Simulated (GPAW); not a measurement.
# AlP (F-43m) in GPAW: G0W0 quasiparticle levels with PBE

Aim: the G0W0 quasiparticle levels of AlP with PBE.

All numbers are computed with GPAW 26.7.0; they aren't measurements. Logs are shortened: lines on timing, memory, paths and dates and some standing lists are left out, and cuts for length are marked. The log counts tension as positive stress, the text compression.

### Step 1. Starting point

The structure is cubic, space group F-43m (No. 216). Conventional cell: a = 5.451 Å, b = 5.451 Å, c = 5.451 Å, α = 90.00°, β = 90.00°, γ = 90.00°. Around P (site symmetry -43m) lie 4 Al at 2.36 Å. Al (site symmetry -43m) has 4 P at 2.36 Å as nearest neighbours.

### Step 2. G0W0 quasiparticle levels, PBE

Input file run.py:

```python
import json
import numpy as np
from ase import Atoms
from ase.dft.bandgap import bandgap
from ase.io import write
from gpaw import GPAW, PW
from gpaw.response.g0w0 import G0W0

atoms = Atoms(['P', 'Al'],
              cell=[[0.0, 2.7255, 2.7255],
                    [2.7255, 0.0, 2.7255],
                    [2.7255, 2.7255, 0.0]],
              scaled_positions=[[0.75, 0.75, 0.75],
                                [0.0, 0.0, 0.0]],
              pbc=True)

calc = GPAW(mode=PW(450),
            xc='PBE',
            kpts={'size': (4, 4, 4), 'gamma': True},
            occupations={'name': 'fermi-dirac', 'width': 0.001},
            nbands=11,
            convergence={'density': 1e-06},
            maxiter=150,
            txt='gpaw.txt')
atoms.calc = calc
energy = atoms.get_potential_energy()
calc.write('gs.gpw')
write('result.traj', atoms)
print(f'Energy: {energy:.6f} eV')
print('Fermi level:', round(calc.get_fermi_level(), 4), 'eV')
print(f'Gap: {bandgap(calc)[0]:.4f} eV, direct: {bandgap(calc, direct=True)[0]:.4f} eV')

calc.diagonalize_full_hamiltonian(nbands=367)
calc.write('full.gpw', mode='all')

ibz = calc.get_ibz_k_points()
gap, vbm, cbm = bandgap(calc, output=None)
gap, direct, _ = bandgap(calc, direct=True, output=None)
gamma = int(np.abs(ibz).sum(1).argmin())
kpts = sorted({gamma, vbm[1], cbm[1], direct[1]})
gw = G0W0(calc='full.gpw',
          filename='gw',
          ecut=250,
          ecut_extrapolation=True,
          relbands=(-2, 2),
          kpts=kpts,
          integrate_gamma='WS',
          ppa=True)
gw.calculate()
results = {mode: {key: np.asarray(r[key]).tolist() for key in ['f', 'eps', 'vxc', 'exx', 'sigma', 'Z', 'qp', 'sigma_eskn']}
           for mode, r in gw.all_results.items()}
json.dump({'kpts': ibz[kpts].tolist(), 'results': results}, open('gw.json', 'w'))
for mode, r in results.items():
    f, qp = np.array(r['f']), np.array(r['qp'])
    print(mode, 'quasiparticle energies (eV):')
    print(qp.round(3))
    print(mode, 'gap:', round(qp[f < 0.5].min() - qp[f > 0.5].max(), 4), 'eV')
```

Potentials or basis: GPAW PAW data sets (gpaw-data 1.2.1), pw.

Command:

```bash
> OMP_NUM_THREADS=1 python run.py
```

gpaw.txt:

```text
__  _  _
 | _ |_)|_||  |
 |__||  | ||/\| - 26.7.0

Input parameters:
  mode=PW(ecut=450.00000000000006),
  convergence={'density': 1e-06},
  kpts=MonkhorstPack(size=(4, 4, 4), gamma=True),
  maxiter=150,
  nbands=11,
  occupations=Occupations(name='fermi-dirac', width=0.001),
  xc=XC(name='PBE')

Diagonalizing LCAO Hamiltonian
Converting LCAO to pw mode

                    P

       Al

Atoms  # Å, Bohr magnetons
|   | symbol |        x |        y |        z |    initial magnetic moments |
|---|--------|----------|----------|----------|-----------------------------|
| 0 |      P | 4.088250 | 4.088250 | 4.088250 | ( 0.0000,  0.0000,  0.0000) |
| 1 |     Al | 0.000000 | 0.000000 | 0.000000 | ( 0.0000,  0.0000,  0.0000) |

Unit cell  # Å
| periodic |        x |        y |        z |  lengths |    angles |
|----------|----------|----------|----------|----------|-----------|
|      yes | 0.000000 | 2.725500 | 2.725500 | 3.854439 | 60.000000 |
|      yes | 2.725500 | 0.000000 | 2.725500 | 3.854439 | 60.000000 |
|      yes | 2.725500 | 2.725500 | 0.000000 | 3.854439 | 60.000000 |

Number of symmetries: 24
Symmetry operations  # r_c * U_cc + t_c -> r_c
|    | kind |            matrix            |
|----|------|------------------------------|
|  0 |  E   |  1, 0, 0,  0, 1, 0,  0, 0, 1 |
|  1 |  σ   |  1, 0, 0,  0, 0, 1,  0, 1, 0 |
|  2 |  σ   |  1, 0,-1,  0, 1,-1,  0, 0,-1 |
|  3 |  C3  |  1, 0,-1,  0, 0,-1,  0, 1,-1 |
|  4 |  C3  |  1,-1, 0,  0,-1, 1,  0,-1, 0 |
|  5 |  σ   |  1,-1, 0,  0,-1, 0,  0,-1, 1 |
|  6 |  σ   |  0, 1, 0,  1, 0, 0,  0, 0, 1 |
|  7 |  C3  |  0, 1, 0,  0, 0, 1,  1, 0, 0 |
|  8 |  C2  |  0, 1,-1,  1, 0,-1,  0, 0,-1 |
|  9 |  S4  |  0, 1,-1,  0, 0,-1,  1, 0,-1 |
| 10 |  C3  |  0, 0, 1,  1, 0, 0,  0, 1, 0 |
| 11 |  σ   |  0, 0, 1,  0, 1, 0,  1, 0, 0 |
| 12 |  S4  |  0, 0,-1,  1, 0,-1,  0, 1,-1 |
| 13 |  C3  |  0, 0,-1,  0, 1,-1,  1, 0,-1 |
| 14 |  S4  |  0,-1, 1,  1,-1, 0,  0,-1, 0 |
| 15 |  C2  |  0,-1, 1,  0,-1, 0,  1,-1, 0 |
| 16 |  C3  |  0,-1, 0,  1,-1, 0,  0,-1, 1 |
| 17 |  S4  |  0,-1, 0,  0,-1, 1,  1,-1, 0 |
| 18 |  S4  | -1, 1, 0, -1, 0, 1, -1, 0, 0 |
| 19 |  C3  | -1, 1, 0, -1, 0, 0, -1, 0, 1 |
| 20 |  C3  | -1, 0, 1, -1, 1, 0, -1, 0, 0 |
| 21 |  S4  | -1, 0, 1, -1, 0, 0, -1, 1, 0 |
| 22 |  σ   | -1, 0, 0, -1, 1, 0, -1, 0, 1 |
| 23 |  C2  | -1, 0, 0, -1, 0, 1, -1, 1, 0 |

BZ-sampling:
  Number of BZ points: 64
  Number of IBZ points: 8

  Monkhorst-Pack size: [4, 4, 4]
  Monkhorst-Pack shift: [0.125, 0.125, 0.125]

K-points  # in reciprocal-cell coordinates
|   |                                coordinates |     weight |
|---|--------------------------------------------|------------|
| 0 | (  0.00000000,   0.00000000,   0.00000000) | 0.01562500 |
| 1 | (  0.25000000,   0.25000000,   0.00000000) | 0.09375000 |
| 2 | (  0.25000000,   0.25000000,   0.25000000) | 0.12500000 |
| 3 | (  0.50000000,   0.25000000,  -0.25000000) | 0.09375000 |
| 4 | (  0.50000000,   0.25000000,   0.25000000) | 0.18750000 |
| 5 | (  0.50000000,   0.50000000,   0.00000000) | 0.04687500 |
| 6 | (  0.50000000,   0.50000000,   0.25000000) | 0.37500000 |
| 7 | (  0.50000000,   0.50000000,   0.50000000) | 0.06250000 |

Plane wave coefficients: 893
Cutoff: 450.00000000000006 eV

Spin-components: 1 (collinear spins)
Bands:           11
Projectors:      10
Spin-degeneracy: 2
Datatype:        complex128

Parallelization:
  kpt:    1
  domain: 1
  band:   1

Density:
  Valence electrons: 8.0
  Components: 1
  Grid points: [20 20 20]
  Charge: 0.0  # |e|

Potential:
  Grid points: [20 20 20]

species:
  P:
    name:    Phosphorus
    Z:       15.0
    valence: 5
    core:    10
    charge:  0.0  # [|e|]
    compensation charges:
      type: gauss
      rc: 0.30  # [Å]
      lmax: 2
    cutoffs:
      filter: 1.69  # [Å]
      core: 1.81  # [Å]
    projectors
    | kind |    occ | energy [eV] | rcut [Å] |
    |------|--------|-------------|----------|
    |   3s |  2.000 |     -13.968 |    0.953 |
    |   3p |  3.000 |      -5.506 |    0.953 |
    |    s |        |      13.244 |    0.953 |
    |    p |        |      21.705 |    0.953 |
    |    d |        |       0.000 |    0.953 |

    Using partial waves for P as LCAO basis

  Al:
    name:    Aluminium
    Z:       13.0
    valence: 3
    core:    10
    charge:  0.0  # [|e|]
    compensation charges:
      type: gauss
      rc: 0.34  # [Å]
      lmax: 2
    cutoffs:
      filter: 1.91  # [Å]
      core: 2.36  # [Å]
    projectors
    | kind |    occ | energy [eV] | rcut [Å] |
    |------|--------|-------------|----------|
    |   3s |  2.000 |      -7.753 |    1.085 |
    |   3p |  1.000 |      -2.712 |    1.085 |
    |    s |        |      19.459 |    1.085 |
    |    p |        |      24.499 |    1.085 |
    |    d |        |       0.000 |    1.085 |

    Using partial waves for Al as LCAO basis

Reference energy: -15906.336924  # eV

eigensolver:
  PPCG
  Converge bands: occupied
  niter=2

density mixing:
  MSR1-Mixer
  Pratt-step length: 0.05
  Maximum mixing coefficient: 0.75
  Old densities: 10
  SVD Regularization: 0.005
  Good broyden scale: 1.0
  Trust region scale: 1.0
  Backstep threshold: 4.0
  History deletion threshold: 6.0
  Fourier metric: weight=20.0, sigma=0.015

occupation numbers:
  Fermi-Dirac:
    width: 0.0010  # eV

poisson solver:
  ecut: 3600.0000000000005  # eV

xc functional:
  name: PBE with 2 nearest neighbor stencil

convergence criteria:
- Maximum integral of absolute [dens]ity change: 1e-06 electrons / valence electron
- Maximum [total energy] change in last 3 cyles: 0.0005 eV / valence electron
- Maximum integral of absolute [eigenst]ate change: 4e-08 eV^2 / valence electron
maximum number of iterations: 150

SCF iterations
|iter     | |      energy | eigst |  dens |
|---------|-|-------------|-------|-------|
|iter:   1| |  -10.494171 | -0.23 |       |
|iter:   2| |  -10.443560 | -2.32 | -0.76 |
|iter:   3| |  -10.226041 | -1.74 | -0.80 |
|iter:   4| |  -10.228166 | -3.27 | -1.47 |
|iter:   5| |  -10.228574c| -4.37 | -2.02 |
|iter:   6| |  -10.228610c| -5.86 | -2.74 |
|iter:   7| |  -10.228611c| -7.50c| -3.71 |
|iter:   8| |  -10.228611c| -8.66c| -4.21 |
|iter:   9| |  -10.228611c| -9.23c| -5.24 |
|iter:  10| |  -10.228611c| -9.63c| -5.74 |
|iter:  11| |  -10.228611c|-10.56c| -6.83c|

Converged in 11 steps
Energy contributions relative to reference atoms: (reference = -15906.336924)

Energy contributions:
  Kinetic:          15.587341
  Coulomb:         -13.463444
  Zero:             -0.021603
  External:          0.000000
  Xc:              -12.330905
  Entropy:          -0.000000
  Spinorbit:         0.000000
  ----------------------------
  Free energy:     -10.228611
  Extrapolated:    -10.228611

dipole moment: (-6.423294, -6.423294, -6.423294)  # |e|*Ang

Fermi level: 5.592
Eigenvalues  # (at kpt = [0.000, 0.000, 0.000])
| band index |      eig [eV] | occ [0-2] |
|------------|---------------|-----------|
|          0 |        -7.206 |     2.000 |
|          1 |         4.335 |     2.000 |
|          2 |         4.335 |     2.000 |
|          3 |         4.335 |     2.000 |
|          4 |         7.673 |     0.000 |
|          5 |         8.875 |     0.000 |
|          6 |         8.875 |     0.000 |
|          7 |         8.875 |     0.000 |
|          8 |        13.126 |     0.000 |
|          9 |        13.126 |     0.000 |
|         10 |        14.668 |     0.000 |

Gap: 1.543 eV
Transition (v -> c):
  (s=0, k=0, n=3, [0.00, 0.00, 0.00]) -> (s=0, k=5, n=4, [0.50, 0.50, 0.00])
Direct/indirect transitions are different
Direct gap: 3.338 eV
Transition at: (s=0, k=0, n=3, [0.00, 0.00, 0.00])
# Writing to gs.gpw (mode='')

Matrix size: 893x893
# Writing to full.gpw (mode='all')
```

Wall time 16 min (1 thread of Intel Xeon 6975P-C (Granite Rapids), shared host); peak memory 0.39 GiB.

Results:

```
Free energy                              : -10.2286 eV
Band gap on the k mesh, mean-field level : 1.54 eV, indirect (least direct gap 3.34 eV)
Quasiparticle gap                        : 2.36 eV
Least direct quasiparticle gap           : 4.31 eV
```

Caveat: the k mesh is coarse (spacing up to 0.50 Å⁻¹), so the values aren't converged; the quasiparticle gap is taken among the few k points that were corrected; the long-wavelength limit can be off by a per cent or two.
